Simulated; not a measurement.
SiRu under changes of volume

One of the cells (12.399 Å³/atom); the others are scaled copies at fixed shape and fractional positions:

```
Ru Si
1.0
     2.91612    0.00000    0.00000
     0.00000    2.91612    0.00000
     0.00000    0.00000    2.91612
Ru Si
1 1
Direct
  0.00000 0.00000 0.00000
  0.50000 0.50000 0.50000
```

The cell comes from a database or a generator and needn't be the stable form of this composition.

```yaml
Program: an electronic-structure code
Functional: LDA
Potentials_or_basis: all-electron LAPW, scalar-relativistic
Cutoff: 250 eV (chosen from the basis error)
Basis_error_allowed: 0.001 eV/atom
k_mesh: 9 × 9 × 9
Occupations: fermi-dirac, width 0.05 eV
Spin: no spin polarisation
```

```tsv
volume (Å³/atom)	energy over the lowest point (meV/atom)	pressure (GPa)
11.655	17.97	12.6
11.903	3.89	5.7
12.151	0.00	-0.6
12.399	5.27	-6.1
12.647	18.72	-11.1
12.895	?	?
13.143	66.68	-19.5
```

**Question.** What does the run at 12.895 Å³/atom give?

**Answer.** Energy over the lowest point 39.45 meV/atom; pressure -15.5 GPa.

Worked out: A Birch-Murnaghan fit of order 3 (a polynomial in V^(-2/3)) to the other rows has its minimum at 12.13 Å³/atom with B0 = V·E''(V) = 291 GPa and B' = 4.5. It gives 39.44 meV/atom at 12.895 Å³/atom, against the run's 39.45, and -dE/dV = -15.6 GPa, against -15.5.

Energies are extrapolated to zero smearing.

Cost: 7 timed runs behind this (LDA single point; inputs of 2 atoms) took 17 to 19 s of wall time each (median 17 s), on one thread of Intel Xeon at 2.5 GHz (Skylake/Cascade Lake). Launch command: `dft run input.yaml --threads 1 --pin off --max-ram 3072MiB --backend cpu --events-out ev --progress --plain --runs-dir out`. The hosts were shared, so the times are rough. The program was a development build.
